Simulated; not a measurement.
Crystal: SiO2.

```
Si O
1.0
     4.91656    0.00000    0.00000
    -2.45828    4.25786    0.00000
     0.00000    0.00000    5.43163
Si O
3 6
Direct
  0.46880 0.00000 0.66667
  0.53120 0.53120 0.00000
  0.00000 0.46880 0.33333
  0.73144 0.14454 0.45218
  0.85546 0.58690 0.11885
  0.41310 0.26856 0.78551
  0.26856 0.41310 0.21449
  0.58690 0.85546 0.88115
  0.14454 0.73144 0.54782
```

The cell comes from a database or a generator and needn't be the stable form of this composition.

Base run:

```yaml
Program: an electronic-structure code
Functional: PBE
Potentials_or_basis: built-in PAW
Cutoff: 300 eV
Density_cutoff: 1200 eV
k_mesh: 6 × 6 × 5
Occupations: fermi-dirac, width 0.05 eV
Spin: no spin polarisation
```

Its results: band gap on the k mesh 5.88 eV, indirect (least direct gap 6.19 eV); pressure 5.3 GPa; largest force 0.290 eV/Å.

Q: The run is repeated on the same cell with these changes: cutoff from 300 eV to 420 eV (not typed: the program's choice for these potentials); k mesh from 6 × 6 × 5 to 4 × 4 × 3. What comes out?

A: Band gap on the k mesh 5.97 eV, indirect (least direct gap 6.25 eV); pressure 5.6 GPa; largest force 0.284 eV/Å.

Caveats: odd divisions of the mesh miss points on the zone boundary, where band edges often lie, so the gap on the mesh can be too wide; the pressure holds a Pulay correction of +22.9 GPa for the finite cutoff (some runs); the cutoff lies under the one recommended for these potentials (some runs).

A k mesh can miss the band edges.

Of two timed runs behind this (PBE single point; inputs of 9 atoms), the shorter took 1.1 s of wall time and the longer 1.8 s, on 4 threads of Arm Neoverse V1. Launch command: `dft run input.yaml --threads 4 --pin off --max-ram 11264MiB --backend cpu --events-out ev --progress --plain --runs-dir out`. The hosts were shared with other jobs. The program was a development build.
